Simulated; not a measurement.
This script for a run that restarts from a saved state of Ag2O, space group P-3m1 with the Python package of the program (0.2.0) holds a mistake.

The script, `ag2o_restart.py`:
```python
import warnings

import dft as az


def main() -> None:
    warnings.simplefilter('ignore', az.DeckWarning)

    structure = (
        az.Lattice.of([3.072, 0.0, 0.0], [-1.536, 2.66043, 0.0], [0.0, 0.0, 4.941])
        .atom('Ag', [1 / 3, 2 / 3, 0.25])
        .atom('Ag', [2 / 3, 1 / 3, 0.75])
        .atom('O', [0.0, 0.0, 0.0])
    )

    setup = (
        structure.calculation()
        .functional(az.Functional.PBESOL)
        .pseudopotentials('paw')
        .occupations('fixed')
    )
    coarse = setup.kpoints(*(4, 4, 2)).checkpoint(write='state').run(threads=1).report
    warm = setup.kpoints(*(8, 8, 5)).checkpoint(read='state').run(threads=1).report
    cold = setup.kpoints(*(8, 8, 5)).run(threads=1).report
    for label, r in (('coarse', coarse), ('fine, from the saved density', warm), ('fine, fresh start', cold)):
        print(f'{label:30s} F = {r["free_energy_ev"]:.5f} eV  iterations {r["n_iterations"]}')


if __name__ == '__main__':
    main()
```

```console
$ python ag2o_restart.py
RunWarning: iter 1: σ=0 fill of 22 bands saw a band overlap (occupied 15.9896 eV > unoccupied 15.5988 eV) — on an unconverged iterate often a transient of an unconverged empty band; one that stands [...]
RunWarning: a fill by count may have filled part of one level: at k-index 0 the highest filled band, 15.712900 eV, and the lowest empty band, 15.712900 eV, stand 5.116e-13 eV apart, within the [...]
RunWarning: the bands overlap at the fill by count (22 filled at each k-point of a channel): the highest filled level, 15.712900 eV at k-index 0, stands 0.3959 eV over the lowest empty one, 15.316995 [...]
coarse                         F = -15602.02907 eV  iterations 7
fine, from the saved density   F = -15602.02891 eV  iterations 6
fine, fresh start              F = -15602.02891 eV  iterations 7
```
(Warnings from the package without file and line, shortened, repeats left out.)

The script ran to its end, but the result can't be trusted. Why?

The fault: fixed occupations, though the bands overlap at this level of theory. The correction:

Script `ag2o_restart.py`:
```python
import warnings

import dft as az


def main() -> None:
    warnings.simplefilter('ignore', az.DeckWarning)

    structure = (
        az.Lattice.of([3.072, 0.0, 0.0], [-1.536, 2.66043, 0.0], [0.0, 0.0, 4.941])
        .atom('Ag', [1 / 3, 2 / 3, 0.25])
        .atom('Ag', [2 / 3, 1 / 3, 0.75])
        .atom('O', [0.0, 0.0, 0.0])
    )

    setup = (
        structure.calculation()
        .functional(az.Functional.PBESOL)
        .pseudopotentials('paw')
        .occupations('fermi_dirac', width=0.05)
    )
    coarse = setup.kpoints(*(4, 4, 2)).checkpoint(write='state').run(threads=1).report
    warm = setup.kpoints(*(8, 8, 5)).checkpoint(read='state').run(threads=1).report
    cold = setup.kpoints(*(8, 8, 5)).run(threads=1).report
    for label, r in (('coarse', coarse), ('fine, from the saved density', warm), ('fine, fresh start', cold)):
        print(f'{label:30s} F = {r["free_energy_ev"]:.5f} eV  iterations {r["n_iterations"]}')


if __name__ == '__main__':
    main()
```

The mended script runs so:

```console
$ python ag2o_restart.py
coarse                         F = -15602.10519 eV  iterations 8
fine, from the saved density   F = -15602.07505 eV  iterations 7
fine, fresh start              F = -15602.07505 eV  iterations 7
```

What to keep in mind:
- Total energies depend on the potentials; only differences at equal settings carry meaning. A total without «per atom» is that of the cell as typed.
- The mesh is modest for a metal, so energies can be off by several to tens of meV an atom and pressures by half a GPa or more; differences at equal mesh fare better.
- Of the deposited cell: the entry's cell lengths or inner coordinates differ somewhat from later room-temperature determinations.
- The starting cell is as deposited in a crystallographic database; the results hold for this polymorph, which needn't be the stable one.
- Finished in 2.7 s on 1 thread of Intel(R) Xeon(R) Platinum 8488C (Sapphire Rapids), on a shared host, peak memory 0.4 GiB.
